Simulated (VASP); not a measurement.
# Cu3Pt (Pm-3m) in VASP: a series of runs, part 2 of 2

VASP 6.6.1. The steps go on from the part before.

### Step 4. Single point, r2SCAN

This run uses another cell than the first one, of 12.48 Å³/atom, 0.965 times its volume.

The input, POSCAR:

```
Cu3Pt
1.0
    3.6820039066      0.0000000000      0.0000000000
    0.0000000000      3.6820039066      0.0000000000
    0.0000000000      0.0000000000      3.6820039066
Cu Pt
3 1
Direct
    0.0000000000      0.5000000000      0.5000000000
    0.5000000000      0.0000000000      0.5000000000
    0.5000000000      0.5000000000      0.0000000000
    0.0000000000      0.0000000000      0.0000000000
```

The input, INCAR.step1:

```
ALGO = Normal
EDIFF = 1E-4
ENCUT = 520
GGA = PE
ISMEAR = -1
LASPH = True
LCHARG = False
LREAL = False
LWAVE = True
NBANDS = 30
NELM = 100
PREC = Accurate
SIGMA = 0.02
```

The input, INCAR.step2:

```
ALGO = Normal
EDIFF = 1E-7
ENCUT = 520
ISIF = 2
ISMEAR = -1
ISTART = 1
LASPH = True
LCHARG = True
LELF = True
LMIXTAU = True
LREAL = False
LVHAR = True
LWAVE = False
METAGGA = R2SCAN
NBANDS = 30
NELM = 100
PREC = Accurate
SIGMA = 0.02
```

The input, KPOINTS:

```
k-points
0
Gamma
  8 8 8
```

Potentials or basis: VASP PAW PBE potentials, release 64 (Cu, Pt).

On the command line:

```sh
cat potpaw_PBE.64/Cu/POTCAR potpaw_PBE.64/Pt/POTCAR > POTCAR
cp INCAR.step1 INCAR
mpirun -np 1 vasp_std > vasp.out
cp INCAR.step2 INCAR
mpirun -np 1 vasp_std > vasp.out
```

OUTCAR:

```text
EDIFF = 1E-7
   ENCUT = 520
   ISIF = 2
   ISMEAR = -1
   ISTART = 1
   LASPH = True
   LREAL = False
   METAGGA = R2SCAN
   NELM = 100
   PREC = Accurate

 ion  position               nearest neighbor table
   1  0.000  0.500  0.500-   2 2.60   3 2.60   4 2.60   3 2.60   4 2.60   2 2.60   4 2.60   4 2.60
                             2 2.60   3 2.60   3 2.60   2 2.60
   2  0.500  0.000  0.500-   1 2.60   3 2.60   4 2.60   3 2.60   4 2.60   1 2.60   3 2.60   3 2.60
                             1 2.60   4 2.60   4 2.60   1 2.60
   3  0.500  0.500  0.000-   1 2.60   2 2.60   4 2.60   1 2.60   2 2.60   2 2.60   4 2.60   2 2.60
                             1 2.60   4 2.60   1 2.60   4 2.60
   4  0.000  0.000  0.000-   1 2.60   2 2.60   3 2.60   1 2.60   2 2.60   1 2.60   3 2.60   1 2.60
                             2 2.60   3 2.60   2 2.60   3 2.60

  LATTYP: Found a simple cubic cell.
 ALAT       =     3.6820039066

  Lattice vectors:

 A1 = (   3.6820039066,   0.0000000000,   0.0000000000)
 A2 = (   0.0000000000,   3.6820039066,   0.0000000000)
 A3 = (   0.0000000000,   0.0000000000,   3.6820039066)

[... 178 lines left out ...]

 E-fermi :   8.2699     XC(G=0): -14.0426

 val. band max:        8.2482116336   @ k =   0.5000   0.5000   0.0000
 cond. band min:       8.3121574357   @ k =   0.3750   0.2500   0.1250
 fundamental gap:      0.0639458022
 Fermi energy:         8.2698926834

 k-point     1 :       0.0000    0.0000    0.0000
  band No.  band energies     occupation
      1      -1.3446      2.00000
      2       2.5347      2.00000
      3       2.5347      2.00000
      4       3.4426      2.00000
      5       3.4426      2.00000
      6       3.4426      2.00000
[... 781 lines left out ...]
     29      21.2507      0.00000
     30      22.1221      0.00000

 [... further k-points ...]

------------------------ aborting loop because EDIFF is reached ----------------------------------------

  FORCE on cell =-STRESS in cart. coord.  units (eV):
  Direction    XX          YY          ZZ          XY          YZ          ZX
  --------------------------------------------------------------------------------------
  -------------------------------------------------------------------------------------
  Total        0.2987126      0.2987126      0.2987126      0.0000000      0.0000000      0.0000000
  in kB        9.5876319      9.5876319      9.5876319      0.0000000      0.0000000      0.0000000
  external PRESSURE =       9.5876319 kB  Pullay stress =       0.0000000 kB

 VOLUME and BASIS-vectors are now :
 -----------------------------------------------------------------------------
  energy-cutoff  :      520.00
  volume of cell :       49.92
      direct lattice vectors                 reciprocal lattice vectors
     3.682003907  0.000000000  0.000000000     0.271591238  0.000000000  0.000000000
     0.000000000  3.682003907  0.000000000     0.000000000  0.271591238  0.000000000
     0.000000000  0.000000000  3.682003907     0.000000000  0.000000000  0.271591238

 POSITION                                       TOTAL-FORCE (eV/Angst)
 -----------------------------------------------------------------------------------
      0.00000      1.84100      1.84100         0.000000      0.000000      0.000000
      1.84100      0.00000      1.84100         0.000000      0.000000      0.000000
      1.84100      1.84100      0.00000         0.000000      0.000000      0.000000
      0.00000      0.00000      0.00000         0.000000      0.000000      0.000000
 -----------------------------------------------------------------------------------
    total drift:                                0.000000      0.000000      0.000000

  FREE ENERGIE OF THE ION-ELECTRON SYSTEM (eV)
  ---------------------------------------------------
  free  energy   TOTEN  =       -84.6304152576 eV

  energy  without entropy=      -84.6282240163  energy(sigma->0) =      -84.62931964
```

OSZICAR.step1:

```text
N       E                     dE             d eps       ncg     rms          rms(c)
DAV:   1     0.350194379768E+03    0.35019E+03   -0.19182E+04  2236   0.231E+03
DAV:   2     0.132652043533E+02   -0.33693E+03   -0.31819E+03  2118   0.408E+02
DAV:   3    -0.199886398383E+02   -0.33254E+02   -0.31390E+02  2352   0.158E+02
DAV:   4    -0.208891726557E+02   -0.90053E+00   -0.89787E+00  2856   0.320E+01
DAV:   5    -0.209060291438E+02   -0.16856E-01   -0.16855E-01  3146   0.329E+00    0.182E+01
DAV:   6    -0.206398050307E+02    0.26622E+00   -0.30081E+01  2384   0.148E+02    0.115E+01
DAV:   7    -0.178761101980E+02    0.27637E+01   -0.13287E+01  2714   0.880E+01    0.375E+00
DAV:   8    -0.178235862580E+02    0.52524E-01   -0.51125E-01  2918   0.672E+00    0.195E+00
DAV:   9    -0.178030663104E+02    0.20520E-01   -0.46679E-02  3310   0.255E+00    0.412E-01
DAV:  10    -0.178009887046E+02    0.20776E-02   -0.93890E-03  2838   0.104E+00    0.184E-01
DAV:  11    -0.178007732480E+02    0.21546E-03   -0.15113E-03  2656   0.106E+00    0.107E-01
DAV:  12    -0.178006705911E+02    0.10266E-03   -0.58000E-04  2310   0.398E-01    0.171E-02
DAV:  13    -0.178006679581E+02    0.26330E-05   -0.79979E-06  1266   0.387E-02
   1 F= -.17800668E+02 E0= -.17799429E+02  d E =-.247784E-02
```

Wall time 1.7 min (1 thread of Intel Xeon 6975P-C (Granite Rapids), shared host); peak memory 0.19 GiB.

Results:

```yaml
Free_energy: -84.6304 eV
Pressure: 1.0 GPa
Band_gap_on_the_k_mesh: none (metal or under the smearing width)
```

Levels at points of the mesh, in eV from the Fermi level:
```csv
k point,band 20,band 21,band 22,band 23,band 24,band 25
"(0.00, 0.00, 0.00)",-0.09,-0.09,2.06,2.06,2.06,7.62
"(0.50, 0.00, 0.00)",-1.27,-1.17,-0.14,7.10,7.10,8.11
"(0.50, 0.50, 0.00)",-1.58,-0.02,-0.02,0.90,1.94,9.66
"(0.50, 0.50, 0.50)",-0.53,-0.53,-0.34,-0.34,-0.34,4.03
```

Caveat: the PAW data sets were made with another functional, which shifts forces and pressure a little.

### Step 5. Overview

| task | level | cell | k mesh | cutoff (eV) | gap on the mesh (eV) | pressure (GPa) |
| --- | --- | --- | --- | --- | --- | --- |
| single point | PBE | Pm-3m, 12.93 Å³/atom | 6 × 6 × 6 | 520 | none | 0.3 |
| relaxation of cell and atoms | PBE | relaxed | 6 × 6 × 6 | 600 | none | 0.0 |
| single point | r2SCAN | Pm-3m, 12.48 Å³/atom | 8 × 8 × 8 | 520 | none | 1.0 |

Alike in all rows: potentials or basis VASP PAW PBE potentials, release 64 (Cu, Pt); no spin polarisation; smearing fermi-dirac 0.02 eV.

Caveats: the PAW data sets were made with another functional, which shifts forces and pressure a little (some runs).

Total energies depend on the potentials used, so only differences within one code and one set of settings carry meaning.
